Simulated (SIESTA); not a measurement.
The system is SiS2.

```
S Si
1.0
    -2.77961    2.77961    4.33698
     2.77961   -2.77961    4.33698
     2.77961    2.77961   -4.33698
S Si
4 2
Direct
  0.65799 0.62500 0.53299
  0.37500 0.90799 0.03299
  0.87500 0.34201 0.96701
  0.09201 0.12500 0.46701
  0.00000 0.00000 0.00000
  0.75000 0.25000 0.50000
```

The cell comes from a database or a generator and needn't be the stable form of this composition.

Base run:

* Program: SIESTA 5.4.2
* Functional: LDA
* Potentials or basis: PseudoDojo 0.4 standard (LDA files)
* Basis: DZP (energy shift 0.003 Ry)
* Grid cutoff: 500 Ry
* Energy shift: 0.003 Ry
* k mesh: 7 × 7 × 7
* Occupations: fermi-dirac, width 0.05 eV
* Spin: no spin polarisation

Its results: band gap on the k mesh 2.97 eV, indirect (least direct gap 3.14 eV); pressure -0.5 GPa; largest force 0.385 eV/Å.

**Question.** The run is repeated on the same cell with these changes: functional from LDA to PBEsol; potentials or basis from PseudoDojo 0.4 standard (LDA files) to PseudoDojo 0.4 standard (PBEsol files). What comes out?

**Answer.** Band gap on the k mesh 3.03 eV, indirect (least direct gap 3.20 eV); pressure 1.4 GPa; largest force 0.522 eV/Å.

Caveats: the basis of atomic orbitals isn't converged, which shifts pressures, moduli and gaps.

A k mesh can miss the band edges.

Wall time of the runs with 6 atoms in the input: LDA band structure, 36 s; PBEsol band structure, 37 s. They ran on one thread of Arm Neoverse V2. Launch command of the longer: `siesta SiS2.fdf > SiS2.out 2>&1`. This isn't a like-for-like benchmark. The hosts were shared with other jobs, which can slow a run.
